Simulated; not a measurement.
Is this ScF3 structure a true minimum?

It was relaxed at this level from a measured cell (COD).

These are results of DFT PBE, scalar-relativistic, plane waves, PAW, not measurements. Plane waves to 420 eV, a k mesh through Γ of 6×6×6 on the computed 4-atom cell and Gaussian smearing (0.02 eV); no spin polarisation.

The cell below (4 atoms, space group Pm-3m (No. 221)) is relaxed within its symmetry.

```yaml
crystal:
  lattice:
    - [4.06248, 0.00000, 0.00000]
    - [0.00000, 4.06248, 0.00000]
    - [0.00000, 0.00000, 4.06248]
  atoms:
    - { symbol: Sc, position: [0.00000, 0.00000, 0.00000] }
    - { symbol: F, position: [0.50000, 0.00000, 0.00000] }
    - { symbol: F, position: [0.00000, 0.50000, 0.00000] }
    - { symbol: F, position: [0.00000, 0.00000, 0.50000] }
```

For the test a repeat of it with 8 atoms (edges 4.06, 4.06, 8.12 Å) was strained at random (σ = 1.5 % a component), the atoms were moved at random (σ = 0.05 Å), and all was relaxed again on a coarse 4×4×2 mesh (in the run’s order of axes) with 0.10 eV smearing, with no symmetry imposed.

Q: Does it come back?

A: It returns, within 1 meV/atom of the unmoved cell on that mesh and with the same symmetry when read at 0.1 Å (P1 at 0.01 Å, so small strains and shifts remain). No instability shows in this cell; modes of other wave vectors, which need another repeat, aren't tested.

Wall times, where recorded: PBE single point (8 atoms), 2.4 s; PBE cell relaxation (2 runs, 4 to 8 atoms), 8 to 28 s each. They ran on one thread of AMD EPYC 7R43 (Zen 3). Launch command: `dft run input.yaml --threads 1 --pin off --max-ram 2560MiB --backend cpu --events-out ev --progress --plain --runs-dir out`. This isn't a like-for-like benchmark. The hosts were shared with other jobs. The program was a development build.
